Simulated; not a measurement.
**ThAs: a relaxation**

Wanted: a converged relaxation for ThAs, and a check of what comes out. The structure is shown as the input types it.

Program: an electronic-structure code. Level of theory: DFT, LDA, PAW with the program's default frozen-core files, scalar-relativistic; relaxation of atoms. These are calculated values, not measurements.

## Step 1: The structure to begin with

It takes space group Fm-3m (No. 225, cubic). Conventional cell: a = 11.285 Å, b = 11.285 Å, c = 11.285 Å, α = 90.00°, β = 90.00°, γ = 90.00°.

Coordinates:

```cif
data_structure
_symmetry_space_group_name_H-M 'P 1'
_symmetry_Int_Tables_number 1
_cell_length_a 7.9800
_cell_length_b 7.9800
_cell_length_c 7.9800
_cell_angle_alpha 60.000
_cell_angle_beta 60.000
_cell_angle_gamma 60.000
_cell_volume 359.33
loop_
_atom_site_label
_atom_site_type_symbol
_atom_site_fract_x
_atom_site_fract_y
_atom_site_fract_z
_atom_site_occupancy
Th1 Th 0.00000 0.00000 0.00000 1
As1 As 0.50000 0.50000 0.50000 1
```

## Step 2: Running it

input.yaml reads:

```yaml
crystal:
  lattice:
    - [0.0, 5.64272213, 5.64272213]
    - [5.64272213, 0.0, 5.64272213]
    - [5.64272213, 5.64272213, 0.0]
  atoms:
    - { symbol: Th, position: [0.0, 0.0, 0.0] }
    - { symbol: As, position: [0.5, 0.5, 0.5] }
kpoints:
  mp_grid: { grid: [14, 14, 14] }
scf:
  occupations: { method: fermi_dirac, width: 0.08 }
  max_iter: 80
hamiltonian:
  xc: lda
  pseudopotentials: { kind: paw }
relax:
  f_tol: 0.002
  max_steps: 80
output:
  forces: true
  stress: true
  write_density: true
  write_potential: true
  elf: true
  volumetric_format: npy
```

The run is started by

```sh
$ dft run input.yaml --threads 1 --pin off --max-ram 2560MiB --backend cpu --events-out ev --progress --plain --runs-dir out
```

What it wrote, cut to the lines that bear on the results:

```text
Warning: output.stress: scf.convergence.dr2_threshold = 1e-7 eV (the SCF's general default) is looser than the 2e-10 eV advised for a printed stress (1e-10 eV for each atom of the cell: 2). What an SCF threshold leaves in a stress goes as its square root, and in the free energy as the [...]
Pseudopotentials: kind: paw
Pseudopotential: Th, paw, valence charge 12, recommended cutoff 420 eV (normal), Th.paw
Pseudopotential: As, paw, valence charge 15, recommended cutoff 420 eV (normal), As.paw
Functional definition: SPW92
[...]
Crystal: 2 atoms, lattice volume = 359.332 Å³
Basis set: ecut = 420 eV, 6975 PW (Γ)
Bands: 18, of which v1, the nominal top of the filled ones, is band 14 counted from 1 (13 counted from 0)
Symmetry: 48 space group operations
Space group: Fm-3m (ITA 225), of the structure as read, at distance tolerance 7.1e-5 Å
k-points: 104 of 2744
[...]
SCF iter   1: F=—  HF=-17638.496781 eV  |F-HF|=—  |Δ(HF+E_count)|=         —  Δρ=3.55e-2  dr2=3.14e1  ethr=1.77e-3  ⟨swp⟩=3.0  Hψ=6240  notcnv=0
[...]
SCF iter  30: F=-17635.066970 eV  HF=-17635.066970 eV  |F-HF|=5.29e-8  |Δ(HF+E_count)|=   2.65e-9  Δρ=2.25e-6  dr2=5.86e-8  ethr=3.70e-10  ⟨swp⟩=7.0  Hψ=18505  notcnv=0
[...]
relax step   1: F+E_penalty+E_count = -17635.06696984 eV  Δ(F+E_penalty+E_count) = +0.000e0 eV  max|allowed force component| = 2.942e-29 eV/Å  Δτ_max = 0.0000 Å  (30 SCF iters, accepted)
NSCF: frozen V_eff on 104 k-points
[...]
SCF converged after 30 iterations
Free energy (F): -17635.066970 eV
[...]
E sigma→0 (E₀):  -17634.828009 eV
Entropy (-TS):   -0.477922 eV (-238.961 meV/atom)
Fermi energy:    -1.273156 eV
[...]
--- Forces (eV/Å), atoms counted from 1 ---
  atom   1  Th     0.00000000    -0.00000000     0.00000000
  atom   2  As     0.00000000    -0.00000000     0.00000000
[...]
--- Stress (GPa, compression-positive) ---
       -1.271672       0.000000       0.000000
       -0.000000      -1.271672      -0.000000
       -0.000000      -0.000000      -1.271672
  P = ⅓ Tr σ = -1.2717 GPa (-12.717 kbar)
--- Band table (eV; the first three rows and the last of 104) ---
[...]
--- Relaxed structure (1 steps of the walk, 1 accepted, 0 SCFs on fresh bases) ---
  F+E_penalty+E_count = -17635.06696984 eV   max|allowed force component| = 2.942e-29 eV/Å
  atoms:
    - { symbol: Th, position: [0.0, 0.0, 0.0] }
    - { symbol: As, position: [0.49999999999999994, 0.49999999999999994, 0.49999999999999994] }
```

Run time: 74 s. Hardware: 1 thread of Intel Xeon 6975P-C (Granite Rapids), shared host; peak memory 1.2 GiB.

## Step 3: Can this be trusted?

This run ends as converged, with warnings (stress scf threshold loose). Its log warns: «output.stress: scf.convergence.dr2_threshold = 1e-7 eV (the SCF's general default) is looser than the 2e-10 eV advised for a printed stress (1e-10 eV for each atom of the ...»

The structure is inflated by the factor 1.89 between bohr and ångström. The shortest distance in the input is 5.64 Å, between atoms 1 (Th) and 2 (As).

What to do: convert the lengths to the unit that the input reads.

## Step 4: Second run, to compare

Besides the cure, the input differs in scf.max_iter, output requests.

input.yaml reads:

```yaml
crystal:
  lattice:
    - [0.0, 2.986, 2.986]
    - [2.986, 0.0, 2.986]
    - [2.986, 2.986, 0.0]
  atoms:
    - { symbol: Th, position: [0.0, 0.0, 0.0] }
    - { symbol: As, position: [0.5, 0.5, 0.5] }
kpoints:
  mp_grid: { grid: [14, 14, 14] }
scf:
  occupations: { method: fermi_dirac, width: 0.08 }
hamiltonian:
  xc: lda
  pseudopotentials: { kind: paw }
relax:
  f_tol: 0.002
  max_steps: 80
output:
  forces: true
  stress: true
```

The run is started by

```sh
$ dft run input.yaml --threads 1 --pin off --max-ram 2560MiB --backend cpu --events-out ev --progress --plain --runs-dir out
```

From the output:

```text
[...]
Basis set: ecut = 420 eV, 1037 PW (Γ)
[...]
k-points: 104 of 2744
[...]
SCF iter   1: F=—  HF=-17648.845615 eV  |F-HF|=—  |Δ(HF+E_count)|=         —  Δρ=4.06e-3  dr2=6.38e-3  ethr=1.77e-3  ⟨swp⟩=4.1  Hψ=7491  notcnv=0
preconditioner: auto → Kerker (q_TF=auto, 2.436 Å⁻¹)  [metal: Δε(μ)=0.007 eV  Ē_g=11.215 eV  σ=0.080 eV  W_gap=0.02  n_scr=14 (ndim 8)  ℏωp=19.7 eV  f_vac=0.000  D(μ)=1.35/eV (n_scr^D=14)]
SCF iter   2: F=—  HF=-17648.843606 eV  |F-HF|=—  |Δ(HF+E_count)|=   2.01e-3  Δρ=2.24e-3  dr2=2.15e-3  ethr=2.36e-5  ⟨swp⟩=2.3  Hψ=3835  notcnv=0
[...]
SCF iter   6: F=—  HF=-17648.842773 eV  |F-HF|=—  |Δ(HF+E_count)|=   1.50e-6  Δρ=1.36e-5  dr2=1.15e-7  ethr=3.12e-9  ⟨swp⟩=2.0  Hψ=3175  notcnv=0
SCF iter   7: F=-17648.842773 eV  HF=-17648.842773 eV  |F-HF|=2.95e-9  |Δ(HF+E_count)|=   2.70e-8  Δρ=2.85e-6  dr2=4.82e-9  ethr=3.70e-10  ⟨swp⟩=4.0  Hψ=6519  notcnv=0
[...]
relax step   1: F+E_penalty+E_count = -17648.84277329 eV  Δ(F+E_penalty+E_count) = +0.000e0 eV  max|allowed force component| = 1.183e-30 eV/Å  Δτ_max = 0.0000 Å  (7 SCF iters, accepted)
SCF converged after 7 iterations
Free energy (F): -17648.842773 eV
[...]
E sigma→0 (E₀):  -17648.828947 eV
[...]
Fermi energy:    13.626535 eV
[...]
  P = ⅓ Tr σ = -3.1786 GPa (-31.786 kbar)
--- Relaxed structure (1 steps of the walk, 1 accepted, 0 SCFs on fresh bases) ---
[...]
```

It took 4.2 s on 1 thread of Intel Xeon 6975P-C (Granite Rapids), shared host; peak memory 0.44 GiB.

| run | ending | energy change | pressure (GPa) | gap (eV) | force (eV/Å) | cycles | time |
| --- | --- | --- | --- | --- | --- | --- | --- |
| first try | converged | +6.89 eV/atom | -1.3 | 0.00 | 0.00 | 30 | 74 s |
| second try | converged | 0 | -3.2 | 0.00 | 0.00 | 7 | 4.2 s |

## Step 5: Results

| quantity | value |
| --- | --- |
| first try | converged |
| fault in the input | bohr typed as ångström |
| second try | converged |
| energy (zero set by the potentials) | -17648.8428 eV |
| pressure | -3.18 GPa |
| gap on the mesh | none (metal on this mesh) |
| largest force | 0.000 eV/Å |

**Reading.** Both runs converge, but the first lies +6.89 eV/atom from the second; on mending, the pressure goes from -1.3 to -3.2 GPa, the final volume goes from 359.33 to 53.25 Å³. Only the second answers the question as it was meant. Symmetry fixes the atoms and the cell is held, so no setting can move this relaxation. 
